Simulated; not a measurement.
Crystal: CsGeBr3.

```
CELL_PARAMETERS angstrom
3.96928 2.29167 3.33497
-3.96928 2.29167 3.33497
0.00000 -4.58333 3.33497
ATOMIC_POSITIONS crystal
Cs 0.00130 0.00130 0.00130
Br 0.50547 0.02867 0.50547
Br 0.50547 0.50547 0.02867
Br 0.02867 0.50547 0.50547
Ge 0.47708 0.47708 0.47708
```

The cell comes from a database or a generator and needn't be the stable form of this composition.

- Program: an electronic-structure code
- Task: relaxation of cell and atoms
- Functional: PBEsol
- Dispersion: D3(BJ)
- Potentials or basis: built-in PAW
- Cutoff: 420 eV (not typed: the program's choice for these potentials)
- k mesh: 5 × 5 × 5
- Occupations: fermi-dirac, width 0.05 eV
- Spin: no spin polarisation

At the start: volume 36.40 Å³/atom.

Q: How do energy, volume and symmetry change on relaxing?

A: It ends after 7 steps and the volume is 31.26 Å³/atom (-14.1 %); space group Pm-3m (No. 221, to 0.05 Å).

Step by step:
```tsv
step	energy change (eV)	largest force (eV/Å)	volume (Å³)
1	0.0000	0.1414	182.01
2	-0.1095	0.2344	170.67
3	-0.1298	0.3463	151.57
4	-0.2007	0.0012	156.96
5	-0.2013	0.0007	156.53
6	-0.2014	0.0003	156.28
7	-0.1991	0.0003	156.28
```

Final structure:
```yaml
crystal:
  lattice:
    - [3.80863, 2.19891, 3.11006]
    - [-3.80863, 2.19891, 3.11006]
    - [0.00000, -4.39782, 3.11006]
  atoms:
    - { symbol: Cs, position: [0.00359, 0.00359, 0.00359] }
    - { symbol: Br, position: [0.50361, 0.00364, 0.50361] }
    - { symbol: Br, position: [0.50361, 0.50361, 0.00364] }
    - { symbol: Br, position: [0.00364, 0.50361, 0.50361] }
    - { symbol: Ge, position: [0.50355, 0.50355, 0.50355] }
```

Caveat: the plane-wave basis is chosen anew once the cell has moved, so the energies of steps on either side of that aren't comparable; the PAW data sets come from PBE, with cores solved anew for the run's functional, which leaves a small shift of forces and pressure.

Time and hardware: a run of the PBEsol+D3(BJ) cell relaxation behind this (5 atoms in its input) took 11 s of wall time on 2 threads of AMD EPYC 9R45 (Zen 5), with a peak memory of 0.5 GiB. Launch command: `dft run input.yaml --threads 2 --pin off --max-ram 5632MiB --backend cpu --events-out ev --progress --plain --runs-dir out`. The host was shared, and the program was a development build.
